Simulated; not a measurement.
A run of the program:

The input input.yaml:

```yaml
crystal:
  lattice:
    - [3.30558441, 0.0, 0.0]
    - [0.0, 3.30558441, 0.0]
    - [0.0, 0.0, 3.30558441]
  atoms:
    - { symbol: Hf, position: [0.0, 0.0, 0.0] }
    - { symbol: Pd, position: [0.5, 0.5, 0.5] }
hamiltonian:
  xc: { exchange: pbe, correlation: pbe, exx: { coeff: 0.25, omega: 0.3 } }
  pseudopotentials: { kind: paw }
kpoints:
  mp_grid: { grid: [4, 4, 4] }
scf:
  occupations: { method: fermi_dirac, width: 0.05 }
output:
  forces: true
  stress: true
relax:
  f_tol: 0.01
  max_steps: 40
  cell: { stress_tol: 0.05 }
```

Potentials or basis: built-in PAW.

Command:

```sh
$ dft run input.yaml --threads 2 --pin off --max-ram 5632MiB --backend cpu --events-out ev --progress --plain --runs-dir out
```

Hardware: 2 threads of Intel(R) Xeon(R) Platinum 8375C CPU @ 2.90GHz (Ice Lake) (shared host).

Problem. Estimate the wall time of this run.

Solution. It took 39 s on 2 threads of Intel(R) Xeon(R) Platinum 8375C CPU @ 2.90GHz (Ice Lake) (shared host), peak memory 0.84 GiB. Counts: scf iterations 79, plane waves 739, k points 10, bands 27, ion steps 4.
